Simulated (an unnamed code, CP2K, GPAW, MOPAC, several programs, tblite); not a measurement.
# CuCl: cheap methods against density-functional theory, part 2 of 2

Aim: run CuCl through methods of unlike cost and see what each gets, and at what price.

Several programs; a static lattice, no spin polarisation. The steps go on from the part before.

## Step 6: coarse PBE (low cutoff and mesh, the unnamed code)

input.yaml reads:

```yaml
crystal:
  lattice:
    - [3.763679878, 0.0, 0.0]
    - [-1.881839939, 3.2594423861, 0.0]
    - [0.0, 0.0, 6.2671646756]
  atoms:
    - { symbol: Cu, position: [0.3333333333, 0.6666666667, 0.0090409601] }
    - { symbol: Cu, position: [0.6666666667, 0.3333333333, 0.5090409601] }
    - { symbol: Cl, position: [0.3333333333, 0.6666666667, 0.3759590399] }
    - { symbol: Cl, position: [0.6666666667, 0.3333333333, 0.8759590399] }
kpoints:
  mp_grid: { grid: [6, 6, 2] }
  band_path:
    path:
      - [0.0, 0.0, 0.0]
      - [0.5, 0.0, 0.0]
      - [0.3333333333, 0.3333333333, 0.0]
      - [0.0, 0.0, 0.5]
      - [0.5, 0.0, 0.5]
      - [0.3333333333, 0.3333333333, 0.5]
    npoints: 1
hamiltonian:
  xc: pbe
scf:
  occupations: { method: fermi_dirac, width: 0.02 }
  n_extra_bands: 5
output:
  forces: true
  stress: true
  eigenvalues: true
basis:
  ecutwfc: 260
```

Run with:

```sh
> dft run input.yaml --threads 2 --pin off --max-ram 2764MiB --backend cpu --events-out ev --progress --plain --runs-dir out
```

Standard output, cut to the lines that bear on the results:

```text
Warning: basis.ecutwfc = 260 eV is below the records' recommended 420 eV, and the density's cutoff is lower with it unless basis.ecutrho_ratio is high enough to keep the records' density cutoff: compare with a run at a higher cutoff
Warning: RAYON_NUM_THREADS=2 ignored (pool sized by the plan → 2); use --threads N
scf.n_extra_bands = 5 over 26 filled bands (N_el = 52.0): the run solves 31 bands
[...]
Pseudopotentials: kind: paw
Pseudopotential: Cu, paw, valence charge 19, recommended cutoff 420 eV (normal), Cu.paw
Pseudopotential: Cl, paw, valence charge 7, recommended cutoff 420 eV (normal), Cl.paw
Functional definition: PBE
[...]
Crystal: 4 atoms, lattice volume = 76.882 Å³
Basis set: ecut = 260 eV, 713 PW (Γ), exchange–correlation on 40×40×72 points (8 copies of the dense FFT grid, shifted against one another)
Bands: 31, of which v1, the nominal top of the filled ones, is band 26 counted from 1 (25 counted from 0)
Symmetry: 12 space group operations
Space group: P63mc (ITA 186), of the structure as read, at distance tolerance 4.3e-5 Å
k-points: 14 of 72
[...]
SCF iter   1: F=—  HF=-15408.089559 eV  |F-HF|=—  |Δ(HF+E_count)|=         —  Δρ=1.70e-2  dr2=7.65e-2  ethr=1.77e-3  ⟨swp⟩=6.3  Hψ=1834  notcnv=0
[...]
SCF iter   8: F=-15407.826170 eV  HF=-15407.826170 eV  |F-HF|=4.21e-8  |Δ(HF+E_count)|=   6.73e-7  Δρ=3.94e-6  dr2=1.64e-8  ethr=1.92e-10  ⟨swp⟩=8.0  Hψ=1922  notcnv=0
[...]
NSCF: frozen V_eff on 6 k-points
SCF converged after 8 iterations
Free energy (F): -15407.826170 eV
[...]
E sigma→0 (E₀):  -15407.826170 eV
Fermi energy:    8.003327 eV
[...]
--- Forces (eV/Å), atoms counted from 1 ---
  atom   1  Cu    -0.00000000    -0.00000000    -0.00417281
  atom   2  Cu     0.00000000     0.00000000    -0.00417281
  atom   3  Cl     0.00000000     0.00000000     0.00417551
  atom   4  Cl     0.00000000    -0.00000000     0.00417551
[...]
--- Stress (GPa, compression-positive) ---
        3.221509       0.000000      -0.000000
        0.000000       3.221509      -0.000000
       -0.000000      -0.000000       3.285096
  P = ⅓ Tr σ = 3.2427 GPa (32.427 kbar)
--- Band table (eV; the first three rows and the last of 14) ---
[...]
```

Run time: 1.1 s. Hardware: 2 threads of Arm Neoverse V2, shared host; peak memory 0.28 GiB.

Gap 0.89 eV; pressure 3.2 GPa.

Further single points at scaled volumes (the reference cell, shape and fractional coordinates held; logs not shown):

```
volume (Å³/atom)  energy (meV/atom, from the lowest)
           17.68                                83.4
           18.45                                25.2
           19.22                                 7.4
           19.99                                 0.0
           20.76                                 6.4
           21.53                                 6.7
```

No fit is made from these points.

## Step 7: GLLB-SC (model potential, GPAW 26.7.0)

GLLB-SC adds a derivative discontinuity to the Kohn-Sham gap; it has no energy to relax with.

run.py reads:

```python
import json
from ase import Atoms
from gpaw import GPAW, PW, FermiDirac

atoms = Atoms(['Cu', 'Cu', 'Cl', 'Cl'],
              cell=[[3.76368, 0.0, -0.0], [-1.88184, 3.259442, -0.0], [0.0, -0.0, 6.267165]],
              scaled_positions=[[0.333333, 0.666667, 0.009041], [0.666667, 0.333333, 0.509041], [0.333333, 0.666667, 0.375959], [0.666667, 0.333333, 0.875959]],
              pbc=True)
calc = GPAW(mode=PW(400), xc='GLLBSC', kpts={'size': (6, 6, 4), 'gamma': True},
            occupations=FermiDirac(0.02), maxiter=100, legacy_gpaw=True, txt='gpaw.txt')
atoms.calc = calc
res = {'energy': atoms.get_potential_energy(force_consistent=True)}
res['electrons'] = calc.get_number_of_electrons()
res['k'] = calc.get_ibz_k_points().tolist()
res['levels'] = [calc.get_eigenvalues(kpt=i).tolist() for i in range(len(res['k']))]
points = [[0.0, 0.0, 0.0], [0.5, 0.0, 0.0], [0.333333, 0.333333, 0.0], [0.0, 0.0, 0.5], [0.5, 0.0, 0.5], [0.333333, 0.333333, 0.5]]
bands = calc.fixed_density(kpts=points, symmetry='off', nbands=round(res['electrons']) // 2 + 6, convergence={'bands': -2}, txt='bands.txt')
res['points'] = [bands.get_eigenvalues(kpt=i).tolist() for i in range(len(points))]
homo, lumo = bands.get_homo_lumo()
potential = calc.hamiltonian.xc.response.calculate_discontinuity_potential(homo, lumo)
res['discontinuity'] = bands.hamiltonian.xc.response.calculate_discontinuity(potential)
json.dump(res, open('results.json', 'w'))
print('free energy (eV):', round(res['energy'], 5))
```

Run with:

```sh
> python run.py
```

Standard output, cut to the lines that bear on the results:

```text
[...]
  mode: {ecut: 400.0,
[...]
    cutoffs:
[...]
  Cutoff energy: 400.000 eV
[...]
  Total Charge: 0.000000
[...]
Number of atoms: 4
[...]
Number of bands in calculation: 26
Number of valence electrons: 36
[...]
iter:   1   -13.994948
[...]
iter:  20   -13.135967c  -8.42c -4.76c
Converged after 20 iterations.
Dipole moment: (-0.000000, 0.000000, 1.907128) |e|*Ang
Energy contributions relative to reference atoms: (reference = -115038.948021)
Kinetic:        +54.976527
Potential:      -52.470318
External:        +0.000000
XC:             -16.290905
Entropy (-ST):   -0.000000
Local:           +0.648728
SIC:             +0.000000
--------------------------
Free energy:    -13.135967
Extrapolated:   -13.135967
GLLBSC response reference energy: 2.06586 eV (from HOMO)
[...]
 Kpt  Band  Eigenvalues  Occupancy
  0    16      2.06581    2.00000
  0    17      2.06583    2.00000
  0    18      3.82064    0.00000
  0    19      5.96283    0.00000
  1    16      1.95992    2.00000
  1    17      1.95994    2.00000
  1    18      4.50053    0.00000
  1    19      5.91899    0.00000
Fermi level: 3.01437
Gap: 1.755 eV
Transition (v -> c):
  (s=0, k=0, n=17, [0.00, 0.00, 0.00]) -> (s=0, k=0, n=18, [0.00, 0.00, 0.00])
No difference between direct/indirect transitions
free energy (eV): -13.13597
```

Kohn-Sham gap 1.75 eV; with the derivative discontinuity of 0.84 eV the gap is 2.59 eV.

## Step 8: r2SCAN (plane waves, the unnamed code)

input.yaml: that of step 6 with these lines changed.

```diff
@@ -11,3 +11,3 @@
 kpoints:
-  mp_grid: { grid: [6, 6, 2] }
+  mp_grid: { grid: [12, 12, 4] }
   band_path:
@@ -22,5 +22,5 @@
 hamiltonian:
-  xc: pbe
+  xc: r2scan
 scf:
-  occupations: { method: fermi_dirac, width: 0.02 }
+  occupations: { method: fixed }
   n_extra_bands: 5
@@ -30,3 +30 @@
   eigenvalues: true
-basis:
-  ecutwfc: 260
```

Run with:

```sh
> dft run input.yaml --threads 2 --pin off --max-ram 2764MiB --backend cpu --events-out ev --progress --plain --runs-dir out
```

Standard output:

```text
Warning: RAYON_NUM_THREADS=2 ignored (pool sized by the plan → 2); use --threads N
scf.n_extra_bands = 5 over 26 filled bands (N_el = 52.0): the run solves 31 bands
Engine: dft, aarch64-unknown-linux-gnu
[... 1 set-up line as earlier in the session ...]
Pseudopotential: Cu, paw, valence charge 19, recommended cutoff 500 eV (meta_gga), Cu.paw
Pseudopotential: Cl, paw, valence charge 7, recommended cutoff 500 eV (meta_gga), Cl.paw
Functional definition: r2SCAN
  parameter k0 = 0.174
  parameter k1 = 0.065
  parameter a1 = 4.9479
  exchange = r2scan_x(k0 = k0, k1 = k1, a1 = a1)
  correlation = r2scan_c
Crystal: 4 atoms, lattice volume = 76.882 Å³
Basis set: ecut = 500 eV, 1943 PW (Γ), exchange–correlation on 120×120×192 points (64 copies of the dense FFT grid, shifted against one another)
Bands: 31, of which v1, the nominal top of the filled ones, is band 26 counted from 1 (25 counted from 0)
[... 2 set-up lines as earlier in the session ...]
k-points: 57 of 576 (time reversal used)
Non-local potential: Cu, projectors of the file, l = 0: 3, l = 1: 2, l = 2: 3, l = 3: 1
Non-local potential: Cl, projectors of the file, l = 0: 2, l = 1: 2, l = 2: 2
PAW form: soft (Blöchl's): semilocal exchange-correlation on the pseudo side does not see the compensation charge
PAW frozen core: Cu, regenerated for the run's functional (the file was generated under x = pbe(κ = 0.804, μ = 0.2195149727645171), c = pbe(β = 0.06672455060314922))
PAW frozen core: Cl, regenerated for the run's functional (the file was generated under x = pbe(κ = 0.804, μ = 0.2195149727645171), c = pbe(β = 0.06672455060314922))
PAW one-centre angular grid: Cu, 590 points (default); XC on 160 Gauss nodes
PAW one-centre angular grid: Cl, 302 points (default); XC on 160 Gauss nodes
Initial density: superposition of atomic densities (neutral atoms: chi_scale 0, normalization atom), corrected by the library's trained network
Initial wavefunctions: pseudopotential atomic-orbital guess
Functional: x = r2scan, c = r2scan; τ floored in thin density (d = 2e-4 eV/Å³)
SCF iter   1: F=—  HF=-15431.767742 eV  |F-HF|=—  |Δ(HF+E_count)|=         —  Δρ=2.64e-2  dr2=3.08e-1  dr2_τ=4.40e-3  ethr=1.77e-3  ⟨swp⟩=4.9  Hψ=6488  notcnv=0  defer=167
preconditioner: auto → Resta (q_TF=auto, 2.556 Å⁻¹)  ε∞=7.2  [insulator: Δε(μ)=1.311 eV  Ē_g=10.173 eV  n_scr=22 (ndim 8)  ℏωp=25.4 eV  f_vac=0.134  ε∞_Penn≈7.2]
SCF iter   2: F=—  HF=-15431.755210 eV  |F-HF|=—  |Δ(HF+E_count)|=   1.25e-2  Δρ=1.08e-2  dr2=4.27e-2  dr2_τ=3.12e-3  ethr=5.93e-4  ⟨swp⟩=3.0  Hψ=3841  notcnv=0  defer=150
SCF iter   3: F=—  HF=-15431.726703 eV  |F-HF|=—  |Δ(HF+E_count)|=   2.85e-2  Δρ=5.81e-3  dr2=1.58e-2  dr2_τ=1.57e-4  ethr=8.21e-5  ⟨swp⟩=2.0  Hψ=3309  notcnv=0  defer=168
SCF iter   4: F=—  HF=-15431.723780 eV  |F-HF|=—  |Δ(HF+E_count)|=   2.92e-3  Δρ=7.90e-4  dr2=3.02e-4  dr2_τ=3.80e-5  ethr=3.04e-5  ⟨swp⟩=2.0  Hψ=2375  notcnv=0  defer=169
SCF iter   5: F=—  HF=-15431.723983 eV  |F-HF|=—  |Δ(HF+E_count)|=   2.03e-4  Δρ=2.71e-4  dr2=5.00e-5  dr2_τ=2.88e-6  ethr=5.82e-7  ⟨swp⟩=2.0  Hψ=2506  notcnv=0  defer=169
SCF iter   6: F=—  HF=-15431.723997 eV  |F-HF|=—  |Δ(HF+E_count)|=   1.40e-5  Δρ=1.25e-4  dr2=7.08e-6  dr2_τ=1.52e-7  ethr=9.62e-8  ⟨swp⟩=2.0  Hψ=2708  notcnv=0  defer=59
SCF iter   7: F=—  HF=-15431.723999 eV  |F-HF|=—  |Δ(HF+E_count)|=   1.49e-6  Δρ=1.51e-5  dr2=1.72e-7  dr2_τ=3.00e-9  ethr=1.36e-8  ⟨swp⟩=2.0  Hψ=2736  notcnv=0  defer=59
SCF iter   8: F=-15431.723999 eV  HF=-15431.723999 eV  |F-HF|=1.65e-9  |Δ(HF+E_count)|=   8.27e-8  Δρ=2.93e-6  dr2=9.75e-9  dr2_τ=3.27e-10  ethr=1.92e-10  ⟨swp⟩=9.2  Hψ=8621  notcnv=0
SCF 1 converged in 8 iterations: F = -15431.723999 eV  dr2 = 9.75e-9
NSCF: frozen V_eff on 6 k-points
SCF converged after 8 iterations
Free energy (F): -15431.723999 eV
Harris-Foulkes:  -15431.723999 eV  (|F-HF|=1.65e-9)
Internal energy: -15431.723999 eV  (E = F + TS)
E sigma→0 (E₀):  -15431.723999 eV
Fermi energy:    7.589332 eV
--- Per-component energies (eV) ---
  E_band       = -1078.515283
  E_kinetic    = 923.584464
  E_local      = -11677.620041  (includes V_loc(G=0)·N_el)
  E_nonlocal   = 887.036975
  E_hartree    = 5151.773002
  E_xc         = -370.120166
  E_vxc        = -509.052429  (∫ρ·V_xc dr)
  E_paw        = -4723.606137  (= ΣΔE_a)
  E_vpaw       = -1036.394991  (= ΣTr[D̂ρ^β])
  E_aug_tail   = 0.000368  (compensation charges beyond the density's cutoff)
  E_vtau       = 30.388798  (kinetic-family band-sum trace: ∫τ·v_τ [+ j·A + Jᵃ·Aᵃ] dr)
  E_ewald      = -5621.897434
  E_core_change = -0.875030  (= ΣΔE_core)
  E_smearing   = -0.000000  (= −TS)
  E_closure    = 0.000000  (closes the sum)
  Σ components = -15431.723999   (vs F -15431.723999, Δ=0.00e0)
--- Forces (eV/Å), atoms counted from 1 ---
  atom   1  Cu     0.00000000    -0.00000000     0.00002933
  atom   2  Cu     0.00000000     0.00000000     0.00002933
  atom   3  Cl     0.00000000     0.00000000    -0.00004933
  atom   4  Cl    -0.00000000    -0.00000000    -0.00004933
  max |Σ_I F_I| component: 4.00e-5 eV/Å
--- Stress (GPa, compression-positive) ---
       -0.019461       0.000000      -0.000000
        0.000000      -0.019461       0.000000
       -0.000000       0.000000      -0.002071
  P = ⅓ Tr σ = -0.0137 GPa (-0.137 kbar)
--- Band table (eV; the first three rows and the last of 57) ---
[... 4 lines left out ...]
```

It took 13 s on 2 threads of Arm Neoverse V2, shared host; peak memory 0.54 GiB.

Gap 1.01 eV; pressure 0.0 GPa.

An earlier relaxation at this level, not shown, gives 19.22 Å³ an atom.

Further single points at scaled volumes (its own cell, shape and fractional coordinates held; logs not shown):

```
volume (Å³/atom)  energy (meV/atom, from the lowest)
           18.07                                13.8
           18.64                                 3.2
           19.22                                 0.0
           19.80                                 2.9
           20.37                                10.9
```

A third-order Birch-Murnaghan fit gives V₀ = 19.22 Å³ an atom and B₀ = 57 GPa, with shape and fractional coordinates held.

## Step 9: Cost against accuracy

Run the same way but not shown above: GFN1-xTB (tblite), GFN2-xTB (tblite), PBE/DZVP, PBE.

Gap and time are those of the single point on the reference cell; the volume comes from each method's relaxation, or else from its energy curve; the modulus is at fixed shape. Times are rough (shared host). GLLB-SC's gap includes its derivative discontinuity.

```
           method                 kind  gap (eV)  volume (Å³/atom)  B₀ (GPa)  atoms computed  CPU time
              PM6       semi-empirical      3.02                 –         –              72         –
              PM7       semi-empirical      1.49             20.51        21              72         –
GFN1-xTB (tblite)        tight binding      1.84             20.97        59              72         –
GFN2-xTB (tblite)        tight binding      2.65             18.61        59              72         –
         PBE/DZVP          small basis      0.58             20.36        45               4         –
  PBE/single-zeta          small basis      0.00                 –         –               4         –
          PBE/SZV          small basis      0.00                 –         –               4         –
       coarse PBE  low cutoff and mesh      0.89                 –         –               4     2.1 s
          GLLB-SC      model potential      2.59                 –         –               4         –
              PBE          plane waves      0.63             19.95        48               4      12 s
           r2SCAN          plane waves      1.01             19.22        57               4      26 s
```

## Step 10: Summary of results

What follows sums up all 2 parts.

```
                                               quantity                                                              value
                                                 r2SCAN                              gap 1.01 eV, 19.22 Å³/atom, B₀ 57 GPa
         gap: nearest and farthest of the other methods                              coarse PBE (-0.12 eV), PM6 (+2.01 eV)
      volume: nearest and farthest of the other methods             GFN2-xTB (tblite) (-3.2 %), GFN1-xTB (tblite) (+9.1 %)
bulk modulus: nearest and farthest of the other methods  GFN1-xTB (tblite), GFN2-xTB (tblite) (about 4 % off); PM7 (-62 %)
```

What this shows: For the gap, of the 9 methods compared (full PBE left aside), coarse PBE comes nearest to r2SCAN and PM6 is farthest. Among the 4 methods compared for the volume (full PBE left aside), GFN2-xTB (tblite) is nearest to r2SCAN and GFN1-xTB (tblite) farthest. For the bulk modulus (full PBE left aside), GFN1-xTB (tblite), GFN2-xTB (tblite) tie for nearest to r2SCAN; PM7 is farthest. A minimal basis or a coarse cutoff and mesh shifts results by its own error, so closeness to r2SCAN can be chance. Cluster runs see only the k-points that fold onto the zone centre, so their gaps can miss the band edges. GLLB-SC is compared with its derivative discontinuity added. No volume is given for PM6, PBE/single-zeta, PBE/SZV, coarse PBE, which can hide a larger miss. Overlaps count as a gap of zero in the misses; they are PBE/single-zeta -0.03 eV. PBE/single-zeta, PBE/SZV disagree with r2SCAN even on whether there is a gap. r2SCAN is a yardstick, not the truth: it usually gives gaps below the measured ones.
